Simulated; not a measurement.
# PtSe2: other elements on the same sites

What happens to the structure of PtSe2 under Se → Te? Each swap replaces an element on all its sites; cell and atoms are relaxed again.

Method: DFT PBEsol, scalar-relativistic, plane waves, PAW.

2 further runs of the same task are left out: 2 set aside as unsound or not needed.

**What was measured.**

Angle-resolved photoemission on a single crystal, cleaved in situ and held at 20 K, shows a type-II Dirac point on the Γ–A line. It lies 1.48 eV below the Fermi level at kz = 0.37 c*, where c* = 2π/c, and the cone is strongly tilted along the out-of-plane direction [1].

X-ray photoelectron spectroscopy places the main Pt 4f component, assigned to PtSe₂, at about 72.3 eV in films made by selenising platinum layers 0.5 nm [4] and 5 nm [2] thick. Both spectra also contain smaller contributions from oxides and unreacted metal [2, 4]. A film grown by metal-organic chemical vapour deposition gives 73.3 eV, with C 1s as the charge reference [5]. The two positions differ by 1.0 eV, so the absolute binding energy is less certain than either figure suggests.

Raman spectroscopy at room temperature gives the in-plane Eg mode at about 175 cm⁻¹ and the out-of-plane A1g mode at 205 cm⁻¹ in a bulk crystal [1]. Selenised films give about 176 and 210 cm⁻¹, the Eg mode rising slightly as the film becomes thinner [2]. Rounded positions near 200 and 300 cm⁻¹, given for Eg and A1g in bulk and atomically thin samples [3], conflict with these measurements and should not be used for comparison. Anharmonicity and thermal expansion should put the room-temperature frequencies slightly below those of a static harmonic calculation.

A weaker feature near 230 cm⁻¹ in selenised films is attributed to a longitudinal optical mode by analogy with related layered compounds [2]. In the film from 0.5 nm of platinum it resolves into peaks near 230 and 237 cm⁻¹, assigned jointly to the A2u and Eu longitudinal modes [4].

Low-frequency Raman and coherent phonon spectroscopy follow the layer-breathing modes of films grown by molecular beam epitaxy on ZnO(0001). Through a linear chain model, these yield C33 = 31.8 ± 0.95 GPa and, extrapolated to the bulk, a cross-plane longitudinal sound velocity of 1873 ± 42 m/s [6].

Sources

[1] "Experimental evidence of type-II Dirac fermions in PtSe2" (2017, arXiv:1703.04242)
[2] "High-performance hybrid electronic devices from layered PtSe2 films grown at low temperature" (2016, arXiv:1606.08673)
[3] "Atomically thin noble metal dichalcogenide: a broadband mid-infrared semiconductor" (2018, doi:10.1038/s41467-018-03935-0)
[4] "Raman Characterization of Platinum Diselenide Thin Films" (2015, arXiv:1512.09317)
[5] "Metal-Organic Chemical Vapor Deposition of PtSe2" (2023, arXiv:2301.13709)
[6] "Phonon dynamics and thermal conductivity of PtSe2 thin films: Impact of crystallinity and film thickness on heat dissipation" (2021, arXiv:2111.13395)

The values used for the comparison:

“Precise Layer-Dependent Electronic Structure of MBE-Grown PtSe2”, 2021, arxiv:2105.03334 quotes, for a bulk crystal of PtSe2: lattice constant a 3.727 Å.

From a printed reference work, data compilation, for a bulk crystal of PtSe2: lattice constant c 5.0813 Å.

The results are compared with them further down.

## (1) Starting point

Symmetry: P-3m1, No. 164, trigonal system. The conventional cell has a = 3.717 Å, b = 3.717 Å, c = 5.820 Å, α = 90.00°, β = 90.00°, γ = 120.00°. Pt (site symmetry -3m) has 6 Se at 2.52 Å as nearest neighbours. Se (site symmetry 3m) has 3 Pt at 2.52 Å as nearest neighbours.

Structure file:

```cif
data_structure
_symmetry_space_group_name_H-M 'P-3m1'
_symmetry_Int_Tables_number 164
_cell_length_a 3.7173
_cell_length_b 3.7173
_cell_length_c 5.8201
_cell_angle_alpha 90.000
_cell_angle_beta 90.000
_cell_angle_gamma 120.000
_cell_volume 69.65
loop_
_atom_site_label
_atom_site_type_symbol
_atom_site_symmetry_multiplicity
_atom_site_Wyckoff_symbol
_atom_site_fract_x
_atom_site_fract_y
_atom_site_fract_z
_atom_site_occupancy
Pt1 Pt 1 a 0.00000 0.00000 0.00000 1
Se1 Se 2 d 0.66667 0.33333 0.77461 1
```

The structure comes from the Materials Project (structure only).

## (2) A first look at the start

Input file input.yaml:

```yaml
crystal:
  lattice:
    - [3.717306548, 0.0, 0.0]
    - [-1.858653274, 3.2192819042, 0.0]
    - [0.0, 0.0, 5.82007402]
  atoms:
    - { symbol: Pt, position: [0.0, 0.0, 0.0] }
    - { symbol: Se, position: [0.66666667, 0.33333333, 0.77461184] }
    - { symbol: Se, position: [0.33333333, 0.66666667, 0.22538816] }
basis:
  ecutwfc: 420
kpoints:
  mp_grid: { grid: [6, 6, 4] }
hamiltonian:
  xc: pbesol
scf:
  occupations: { method: gaussian, width: 0.1 }
output:
  forces: true
  stress: true
  eigenvalues: true
```

Command:

```sh
$ dft run input.yaml --threads 1 --pin off --max-ram 2560MiB --backend cpu --events-out ev --progress --plain --runs-dir out
```

Standard output, cut to the lines that bear on the results:

```text
[...]
SCF converged after 7 iterations
Free energy (F): -23233.393715 eV
[...]
E sigma→0 (E₀):  -23233.393715 eV
Fermi energy:    10.700405 eV
[...]
--- Forces (eV/Å), atoms counted from 1 ---
  atom   1  Pt    -0.00000000     0.00000000     0.00000000
  atom   2  Se     0.00000000     0.00000000     0.22177496
  atom   3  Se    -0.00000000    -0.00000000    -0.22177496
[...]
--- Stress (GPa, compression-positive) ---
       -1.568140       0.000000       0.000000
        0.000000      -1.568140       0.000000
        0.000000       0.000000      -2.330137
  P = ⅓ Tr σ = -1.8221 GPa (-18.221 kbar)
--- Band table (eV; the first three rows and the last of 24) ---
[...]
```

Wall time 6.7 s (1 thread of Intel Xeon at 2.50GHz (Skylake/Cascade Lake), shared host); peak memory 0.37 GiB.

The probe gives pressure -1.8 GPa, largest force 0.22 eV/Å, gap on this mesh 0.70 eV. By this gap the next run takes a mesh of 12×12×6 and a smearing of 0.02 eV.

## (3) Full relaxation

input.yaml: that of step 2 with these lines changed.

```diff
@@ -12,3 +12,3 @@
 kpoints:
-  mp_grid: { grid: [6, 6, 4] }
+  mp_grid: { grid: [12, 12, 6] }
 hamiltonian:
@@ -16,3 +16,3 @@
 scf:
-  occupations: { method: gaussian, width: 0.1 }
+  occupations: { method: gaussian, width: 0.02 }
 output:
@@ -21 +21,6 @@
   eigenvalues: true
+relax:
+  adjacent_minimum: "off"
+  f_tol: 0.005
+  max_steps: 80
+  cell: { stress_tol: 0.05 }
```

Command:

```sh
$ dft run input.yaml --threads 1 --pin off --max-ram 2560MiB --backend cpu --events-out ev --progress --plain --runs-dir out
```

Standard output:

```text
Warning: RAYON_NUM_THREADS=1 ignored (pool sized by the plan → 1); use --threads N
Engine: dft, x86_64-unknown-linux-gnu
Pseudopotentials: kind: paw
Pseudopotential: Pt, paw, valence charge 18, recommended cutoff 420 eV (normal), Pt.paw
Pseudopotential: Se, paw, valence charge 16, recommended cutoff 420 eV (normal), Se.paw
Functional definition: PBEsol
  exchange = pbesol_x
  correlation = pbesol_c
Crystal: 3 atoms, lattice volume = 69.649 Å³
Basis set: ecut = 420 eV, 1387 PW (Γ), exchange–correlation on 50×50×80 points (8 copies of the dense FFT grid, shifted against one another)
Bands: 30, of which v1, the nominal top of the filled ones, is band 25 counted from 1 (24 counted from 0)
Symmetry: 12 space group operations
Space group: P-3m1 (ITA 164), of the structure as read, at distance tolerance 4.1e-5 Å
k-points: 100 of 864
Non-local potential: Pt, projectors of the file, l = 0: 3, l = 1: 2, l = 2: 2, l = 3: 1
Non-local potential: Se, projectors of the file, l = 0: 2, l = 1: 2, l = 2: 3, l = 3: 1
PAW form: soft (Blöchl's): semilocal exchange-correlation on the pseudo side does not see the compensation charge
PAW frozen core: Pt, regenerated for the run's functional, and the local potential with it (the file was generated under x = pbe(κ = 0.804, μ = 0.2195149727645171), c = pbe(β = 0.06672455060314922))
PAW frozen core: Se, regenerated for the run's functional, and the local potential with it (the file was generated under x = pbe(κ = 0.804, μ = 0.2195149727645171), c = pbe(β = 0.06672455060314922))
PAW one-centre angular grid: Pt, 590 points (default); XC on 64 Gauss nodes
PAW one-centre angular grid: Se, 590 points (default); XC on 64 Gauss nodes
Initial density: superposition of atomic densities (neutral atoms: chi_scale 0, normalization atom), corrected by the library's trained network
Initial wavefunctions: pseudopotential atomic-orbital guess
Functional: x = pbesol(κ = 0.804, μ = 0.12345679012345678), c = pbesol(β = 0.046)
SCF iter   1: F=—  HF=-23233.395588 eV  |F-HF|=—  |Δ(HF+E_count)|=         —  Δρ=3.08e-3  dr2=6.17e-3  ethr=1.77e-3  ⟨swp⟩=6.2  Hψ=11688  notcnv=0
preconditioner: auto → Resta (q_TF=auto, 2.582 Å⁻¹)  ε∞=5.5  [insulator: Δε(μ)=0.384 eV  Ē_g=9.790 eV  σ=0.020 eV  W_gap=1.00  n_scr=22 (ndim 8)  ℏωp=20.9 eV  f_vac=0.137  D(μ)=0.00/eV (n_scr^D=0)  ε∞_Penn≈5.5]
SCF iter   2: F=—  HF=-23233.395351 eV  |F-HF|=—  |Δ(HF+E_count)|=   2.37e-4  Δρ=1.31e-3  dr2=1.81e-3  ethr=1.23e-5  ⟨swp⟩=3.0  Hψ=6640  notcnv=0  defer=100
SCF iter   3: F=—  HF=-23233.395285 eV  |F-HF|=—  |Δ(HF+E_count)|=   6.60e-5  Δρ=6.66e-4  dr2=3.33e-4  ethr=3.62e-6  ⟨swp⟩=2.0  Hψ=3785  notcnv=0  defer=100
SCF iter   4: F=—  HF=-23233.395315 eV  |F-HF|=—  |Δ(HF+E_count)|=   3.02e-5  Δρ=1.74e-4  dr2=3.42e-5  ethr=6.66e-7  ⟨swp⟩=2.0  Hψ=4073  notcnv=0  defer=100
SCF iter   5: F=—  HF=-23233.395298 eV  |F-HF|=—  |Δ(HF+E_count)|=   1.76e-5  Δρ=7.25e-5  dr2=4.00e-6  ethr=6.84e-8  ⟨swp⟩=2.0  Hψ=4998  notcnv=0  defer=100
SCF iter   6: F=—  HF=-23233.395299 eV  |F-HF|=—  |Δ(HF+E_count)|=   1.75e-6  Δρ=1.56e-5  dr2=2.13e-7  ethr=8.01e-9  ⟨swp⟩=2.0  Hψ=3819  notcnv=0  defer=100
SCF iter   7: F=-23233.395299 eV  HF=-23233.395299 eV  |F-HF|=9.20e-9  |Δ(HF+E_count)|=   1.96e-7  Δρ=3.30e-6  dr2=8.38e-9  ethr=2.00e-10  ⟨swp⟩=8.1  Hψ=11504  notcnv=0
SCF 1 converged in 7 iterations: F = -23233.395299 eV  dr2 = 8.38e-9
relax step   1: F+E_penalty+E_count = -23233.39529946 eV  Δ(F+E_penalty+E_count) = +0.000e0 eV  max|allowed force component| = 2.216e-1 eV/Å  Δτ_max = 0.0000 Å  P = -1.843 GPa  Ω = 69.649 Å³  (7 SCF iters, dr2 threshold 1.00e-7 eV, accepted)
Crystal: 3 atoms, lattice volume = 67.444 Å³
Basis set: ecut = 420 eV, 1327 PW (Γ), exchange–correlation on 50×50×80 points (8 copies of the dense FFT grid, shifted against one another)
Initial density: handed on by an earlier stage of this run
Initial wavefunctions: those handed on with the density
iter 1 solved again at ethr=7.08e-6 eV; its pass at ethr=3.10e-3 eV (dr2=3.54e-3 eV) is discarded
SCF iter   1: F=—  HF=-23233.406500 eV  |F-HF|=—  |Δ(HF+E_count)|=         —  Δρ=2.28e-3  dr2=3.65e-3  ethr=7.08e-6  ⟨swp⟩=2.0  Hψ=16959  notcnv=0
preconditioner: auto → Resta (q_TF=auto, 2.596 Å⁻¹)  ε∞=5.5  [insulator: Δε(μ)=0.320 eV  Ē_g=9.960 eV  σ=0.020 eV  W_gap=1.00  n_scr=22 (ndim 8)  ℏωp=21.2 eV  f_vac=0.117  D(μ)=0.00/eV (n_scr^D=0)  ε∞_Penn≈5.5]
SCF iter   2: F=—  HF=-23233.406052 eV  |F-HF|=—  |Δ(HF+E_count)|=   4.48e-4  Δρ=1.15e-3  dr2=4.24e-4  ethr=7.08e-6  ⟨swp⟩=2.0  Hψ=3904  notcnv=0
SCF iter   3: F=—  HF=-23233.406046 eV  |F-HF|=—  |Δ(HF+E_count)|=   5.64e-6  Δρ=6.00e-4  dr2=1.29e-4  ethr=8.48e-7  ⟨swp⟩=2.4  Hψ=5141  notcnv=0
SCF iter   4: F=—  HF=-23233.406048 eV  |F-HF|=—  |Δ(HF+E_count)|=   1.63e-6  Δρ=7.94e-5  dr2=4.57e-6  ethr=2.58e-7  ⟨swp⟩=2.6  Hψ=4539  notcnv=0
SCF iter   5: F=—  HF=-23233.406050 eV  |F-HF|=—  |Δ(HF+E_count)|=   2.46e-6  Δρ=3.26e-5  dr2=8.18e-7  ethr=9.13e-9  ⟨swp⟩=2.0  Hψ=5087  notcnv=0
SCF iter   6: F=-23233.406051 eV  HF=-23233.406051 eV  |F-HF|=4.96e-8  |Δ(HF+E_count)|=   4.11e-7  Δρ=9.27e-6  dr2=5.14e-8  ethr=6.00e-10  ⟨swp⟩=5.2  Hψ=13041  notcnv=0
SCF 2 converged in 6 iterations: F = -23233.406051 eV  dr2 = 5.14e-8
relax step   2: F+E_penalty+E_count = -23233.40605056 eV  Δ(F+E_penalty+E_count) = -1.075e-2 eV  max|allowed force component| = 2.190e-1 eV/Å  Δτ_max = 0.0023 Å  P = +1.072 GPa  Ω = 67.444 Å³  energy of the carried Pulay correction = +3.858e-4 eV  (6 SCF iters, dr2 threshold 3.00e-7 eV, accepted)
Crystal: 3 atoms, lattice volume = 65.924 Å³
Basis set: ecut = 420 eV, 1303 PW (Γ), exchange–correlation on 50×50×80 points (8 copies of the dense FFT grid, shifted against one another)
iter 1 solved again at ethr=5.98e-6 eV; its pass at ethr=3.10e-3 eV (dr2=2.99e-3 eV) is discarded
SCF iter   1: F=—  HF=-23233.418323 eV  |F-HF|=—  |Δ(HF+E_count)|=         —  Δρ=2.88e-3  dr2=2.79e-3  ethr=5.98e-6  ⟨swp⟩=2.0  Hψ=18189  notcnv=0
preconditioner: auto → Resta (q_TF=auto, 2.605 Å⁻¹)  ε∞=5.6  [insulator: Δε(μ)=0.156 eV  Ē_g=9.973 eV  σ=0.020 eV  W_gap=1.00  n_scr=22 (ndim 8)  ℏωp=21.5 eV  f_vac=0.091  D(μ)=0.00/eV (n_scr^D=0)  ε∞_Penn≈5.6]
SCF iter   2: F=—  HF=-23233.417736 eV  |F-HF|=—  |Δ(HF+E_count)|=   5.87e-4  Δρ=1.54e-3  dr2=8.06e-4  ethr=5.59e-6  ⟨swp⟩=2.0  Hψ=3493  notcnv=0
SCF iter   3: F=—  HF=-23233.417615 eV  |F-HF|=—  |Δ(HF+E_count)|=   1.22e-4  Δρ=2.28e-4  dr2=2.72e-5  ethr=1.61e-6  ⟨swp⟩=2.0  Hψ=5197  notcnv=0
SCF iter   4: F=—  HF=-23233.417615 eV  |F-HF|=—  |Δ(HF+E_count)|=   2.92e-8  Δρ=1.09e-4  dr2=9.23e-6  ethr=5.44e-8  ⟨swp⟩=2.0  Hψ=5100  notcnv=0
SCF iter   5: F=—  HF=-23233.417615 eV  |F-HF|=—  |Δ(HF+E_count)|=   3.42e-7  Δρ=3.90e-5  dr2=2.19e-6  ethr=1.85e-8  ⟨swp⟩=2.0  Hψ=5100  notcnv=0
SCF iter   6: F=-23233.417615 eV  HF=-23233.417614 eV  |F-HF|=7.57e-8  |Δ(HF+E_count)|=   5.59e-8  Δρ=1.52e-5  dr2=2.76e-7  ethr=6.00e-10  ⟨swp⟩=3.8  Hψ=12017  notcnv=0
SCF 3 converged in 6 iterations: F = -23233.417615 eV  dr2 = 2.76e-7
relax step   3: F+E_penalty+E_count = -23233.41761452 eV  Δ(F+E_penalty+E_count) = -1.156e-2 eV  max|allowed force component| = 1.200e-1 eV/Å  Δτ_max = 0.0394 Å  P = +0.739 GPa  Ω = 65.924 Å³  energy of the carried Pulay correction = +6.590e-4 eV  (6 SCF iters, dr2 threshold 3.00e-7 eV, accepted)
[... from here on, the SCF cycles and remarks between the steps are left out ...]
relax step   4: F+E_penalty+E_count = -23233.44242025 eV  Δ(F+E_penalty+E_count) = -2.481e-2 eV  max|allowed force component| = 9.365e-2 eV/Å  Δτ_max = 0.0660 Å  P = +0.239 GPa  Ω = 63.237 Å³  energy of the carried Pulay correction = +1.157e-3 eV  (6 SCF iters, dr2 threshold 3.00e-7 eV, accepted)
relax step   5: F+E_penalty+E_count = -23233.46419839 eV  Δ(F+E_penalty+E_count) = -2.178e-2 eV  max|allowed force component| = 1.460e-1 eV/Å  Δτ_max = 0.0672 Å  P = +1.099 GPa  Ω = 60.188 Å³  energy of the carried Pulay correction = +1.748e-3 eV  (6 SCF iters, dr2 threshold 3.00e-7 eV, accepted)
relax step   6: F+E_penalty+E_count = -23233.45815263 eV  Δ(F+E_penalty+E_count) = +6.046e-3 eV  max|allowed force component| = 3.698e-2 eV/Å  Δτ_max = 0.0691 Å  P = +0.796 GPa  Ω = 57.891 Å³  energy of the carried Pulay correction = +2.211e-3 eV  (6 SCF iters, dr2 threshold 3.00e-7 eV, rejected (line search))
relax step   7: F+E_penalty+E_count = -23233.46883586 eV  Δ(F+E_penalty+E_count) = -4.637e-3 eV  max|allowed force component| = 4.644e-3 eV/Å  Δτ_max = 0.0176 Å  P = -0.660 GPa  Ω = 60.254 Å³  energy of the carried Pulay correction = +1.735e-3 eV  (9 SCF iters, accepted)
relax step   8: F+E_penalty+E_count = -23233.47009192 eV  Δ(F+E_penalty+E_count) = -1.256e-3 eV  max|allowed force component| = 2.490e-3 eV/Å  Δτ_max = 0.0109 Å  P = -0.018 GPa  Ω = 59.664 Å³  energy of the carried Pulay correction = +1.852e-3 eV  (5 SCF iters, dr2 threshold 3.00e-7 eV, accepted)
relax step   9: F+E_penalty+E_count = -23233.46876865 eV  Δ(F+E_penalty+E_count) = +1.323e-3 eV  max|allowed force component| = 2.469e-3 eV/Å  Δτ_max = 0.0000 Å  P = -0.022 GPa  Ω = 59.664 Å³  stress off target by 5.43e-2 GPa  SCF on the basis re-selected at this cell (its energy is not comparable with the rows above)  (7 SCF iters)
relax step  10: F+E_penalty+E_count = -23233.46880395 eV  Δ(F+E_penalty+E_count) = -3.530e-5 eV  max|allowed force component| = 1.193e-3 eV/Å  Δτ_max = 0.0018 Å  P = +0.002 GPa  Ω = 59.588 Å³  energy of the carried Pulay correction = +1.500e-5 eV  (4 SCF iters, dr2 threshold 7.37e-9 eV, accepted)
iter 1 solved again at ethr=9.79e-8 eV; its pass at ethr=3.10e-3 eV (dr2=4.90e-5 eV) is discarded
SCF iter   1: F=—  HF=-23233.468794 eV  |F-HF|=—  |Δ(HF+E_count)|=         —  Δρ=3.30e-6  dr2=4.09e-9  ethr=9.79e-8  ⟨swp⟩=3.0  Hψ=19077  notcnv=0
eigensolver tolerance schedule: the retry pair's looser diagonalisation over-reported the residual by 11962.69 of it (diagonalisation noise at 0.61 of the residual, at the tolerance the schedule requests for it); recorded, not acted on — ethr = c·dr2/N_el stays at c = 1.0e-1
SCF iter   2: F=—  HF=-23233.468790 eV  |F-HF|=—  |Δ(HF+E_count)|=   4.28e-6  Δρ=1.12e-6  dr2=7.05e-10  ethr=8.18e-12  ⟨swp⟩=3.0  Hψ=6711  notcnv=0
SCF iter   3: F=—  HF=-23233.468790 eV  |F-HF|=—  |Δ(HF+E_count)|=  6.04e-10  Δρ=4.78e-7  dr2=2.42e-10  ethr=1.41e-12  ⟨swp⟩=2.1  Hψ=5224  notcnv=0
SCF iter   4: F=-23233.468790 eV  HF=-23233.468790 eV  |F-HF|=3.64e-12  |Δ(HF+E_count)|=    0.00e0  Δρ=1.99e-7  dr2=2.33e-11  ethr=1.00e-12  ⟨swp⟩=4.0  Hψ=14292  notcnv=0
SCF 11 converged in 4 iterations: F = -23233.468790 eV  dr2 = 2.33e-11
relax step  11: F+E_penalty+E_count = -23233.46879006 eV  Δ(F+E_penalty+E_count) = +1.389e-5 eV  max|allowed force component| = 1.207e-3 eV/Å  Δτ_max = 0.0000 Å  P = +0.003 GPa  Ω = 59.588 Å³  stress off target by 5.68e-3 GPa  SCF on the basis re-selected at this cell (its energy is not comparable with the rows above)  (4 SCF iters)
basis re-selected at this cell: Δ(F+E_penalty+E_count) = +1.389e-5 eV, ΔP = +0.000 GPa vs the last step (what re-selecting the basis moved, of the pressure what is left beyond the Pulay correction that the steps carried, after the strain that the cell walked since its last selection, with what the two solves' SCF thresholds leave and, on support functions, any second-order correction that the steps lacked; it is no measure of the basis error at this ecutwfc). This SCF's stress stands 5.68e-3 GPa from its target on what of the cell is left free (relax.cell.stress_tol is 5.00e-2 GPa) and its largest allowed force component is 1.21e-3 eV/Å (relax.f_tol is 5.00e-3 eV/Å): within both
SCF converged after 4 iterations
Free energy (F): -23233.468790 eV
Harris-Foulkes:  -23233.468790 eV  (|F-HF|=3.64e-12)
Internal energy: -23233.468368 eV  (E = F + TS)
E sigma→0 (E₀):  -23233.468579 eV
Entropy (-TS):   -0.000422 eV (-0.141 meV/atom)
Fermi energy:    13.511472 eV
--- Per-component energies (eV) ---
  E_band       = -947.984884
  E_kinetic    = 874.612756
  E_local      = -6551.489065  (includes V_loc(G=0)·N_el)
  E_nonlocal   = -980.515164
  E_hartree    = 3033.732150
  E_xc         = -467.326234
  E_vxc        = -499.088892  (∫ρ·V_xc dr)
  E_paw        = -13053.768935  (= ΣΔE_a)
  E_vpaw       = 141.031980  (= ΣTr[D̂ρ^β])
  E_aug_tail   = -0.001030  (compensation charges beyond the density's cutoff)
  E_ewald      = -6091.016729
  E_core_change = 2.303882  (= ΣΔE_core)
  E_smearing   = -0.000422  (= −TS)
  E_closure    = -0.000000  (closes the sum)
  Σ components = -23233.468790   (vs F -23233.468790, Δ=0.00e0)
--- Forces (eV/Å), atoms counted from 1 ---
  atom   1  Pt     0.00000000    -0.00000000     0.00000000
  atom   2  Se     0.00000000     0.00000000    -0.00120692
  atom   3  Se    -0.00000000    -0.00000000     0.00120692
  max |Σ_I F_I| component: 1.16e-18 eV/Å
--- Stress (GPa, compression-positive) ---
        0.000955      -0.000000      -0.000000
       -0.000000       0.000955      -0.000000
       -0.000000      -0.000000       0.005678
  P = ⅓ Tr σ = 0.0025 GPa (0.025 kbar)
--- Band table (eV; the first three rows and the last of 100) ---
  k-point 0: bands = ["-85.9621", "-40.1747", "-40.1747", "-40.0759", "-35.1034", "-35.1034", "-35.1008", "-35.1008", "-35.0939", "-35.0939", "-35.0886", "-35.0886", "-35.0867", "-35.0863", "-2.2468", "0.8204", "6.2870", "7.1251", "7.1251", "9.6080", "9.6080", "10.9885", "12.4444", "12.4444", "14.1976", "14.6677", "14.6677", "16.7461", "17.5271", "20.6912"]
  k-point 1: bands = ["-85.9621", "-40.1747", "-40.1747", "-40.0760", "-35.1032", "-35.1032", "-35.1009", "-35.1009", "-35.0936", "-35.0936", "-35.0889", "-35.0889", "-35.0868", "-35.0862", "-2.1187", "0.5002", "6.7217", "7.1462", "7.1462", "9.5941", "9.5941", "10.9664", "12.2599", "12.2599", "13.4506", "14.9574", "14.9574", "17.0368", "18.2362", "20.5803"]
  k-point 2: bands = ["-85.9621", "-40.1746", "-40.1746", "-40.0760", "-35.1028", "-35.1028", "-35.1011", "-35.1011", "-35.0927", "-35.0927", "-35.0899", "-35.0899", "-35.0870", "-35.0861", "-1.7607", "-0.1842", "7.1893", "7.1893", "7.6955", "9.5693", "9.5693", "10.8208", "11.9534", "11.9534", "12.2637", "15.5208", "15.5208", "17.7867", "19.3506", "20.2638"]
  k-point 99: bands = ["-85.9619", "-40.1810", "-40.1810", "-40.0754", "-35.1021", "-35.1021", "-35.1020", "-35.1014", "-35.0919", "-35.0916", "-35.0915", "-35.0915", "-35.0859", "-35.0859", "-0.1489", "-0.1489", "6.9851", "6.9851", "7.3618", "9.0813", "9.1059", "9.1059", "9.9604", "10.9824", "10.9824", "15.7397", "15.7397", "20.0466", "20.9833", "20.9889"]
--- Relaxed structure (9 steps of the walk, 8 accepted, 2 SCFs on fresh bases) ---
  F+E_penalty+E_count = -23233.46879006 eV   max|allowed force component| = 1.207e-3 eV/Å   (the final SCF, on the basis selected at the relaxed cell)
  cell:  # Å, volume = 59.5880 Å³
    - [3.7593610435384854, -5.629810581243165e-33, -7.25193837702909e-17]
    - [-1.8796805217692427, 3.255702165701906, 3.6259691885145457e-17]
    - [-1.1354139777802837e-16, -8.715098086874488e-33, 4.868555058394778]
  atoms:
    - { symbol: Pt, position: [-6.2536353662798695e-34, 1.0469345347696626e-34, -1.1869459682199748e-66] }
    - { symbol: Se, position: [0.6666666666666667, 0.33333333333333337, 0.7393682792928216] }
    - { symbol: Se, position: [0.33333333333333337, 0.6666666666666667, 0.26063172070717855] }
```

Wall time 5.5 min (1 thread of Intel Xeon at 2.50GHz (Skylake/Cascade Lake), shared host); peak memory 0.49 GiB.

Relaxation path:

| step | E - E(step 1) (eV/cell) | largest force component (eV/Å) | pressure (GPa) | volume (Å³) |
| --- | --- | --- | --- | --- |
| 1 | 0.0000 | 0.2216 | -1.84 | 69.65 |
| 2 | -0.0108 | 0.2190 | 1.07 | 67.44 |
| 3 | -0.0223 | 0.1200 | 0.74 | 65.92 |
| 4 | -0.0471 | 0.0936 | 0.24 | 63.24 |
| 5 | -0.0689 | 0.1460 | 1.10 | 60.19 |
| 6 | -0.0629 | 0.0370 | 0.80 | 57.89 |
| 7 | -0.0735 | 0.0046 | -0.66 | 60.25 |
| 8 | -0.0748 | 0.0025 | -0.02 | 59.66 |
| 9 | -0.0735 | 0.0025 | -0.02 | 59.66 |
| 10 | -0.0735 | 0.0012 | 0.00 | 59.59 |
| 11 | -0.0735 | 0.0012 | 0.00 | 59.59 |

Step 1 is the start. Steps 9, 11 each repeat the geometry before them on a plane-wave basis chosen anew, so the energy can jump there without any move. Step 6 was tried and not accepted.

|  | before | after | change |
| --- | --- | --- | --- |
| a (Å) | 3.717 | 3.759 | +1.1 % |
| b (Å) | 3.717 | 3.759 | +1.1 % |
| c (Å) | 5.820 | 4.869 | -16.3 % |
| volume (Å³/atom) | 23.22 | 19.86 | -14.4 % |
| shortest distance (Å) | 2.515 | 2.514 | 0.0 % |
| space group (0.01 Å) | P-3m1 | P-3m1 | same |

The run keeps the 12 symmetry operations of the start, so it could not have lowered the symmetry.

(Part 1 of 3 ends here.)
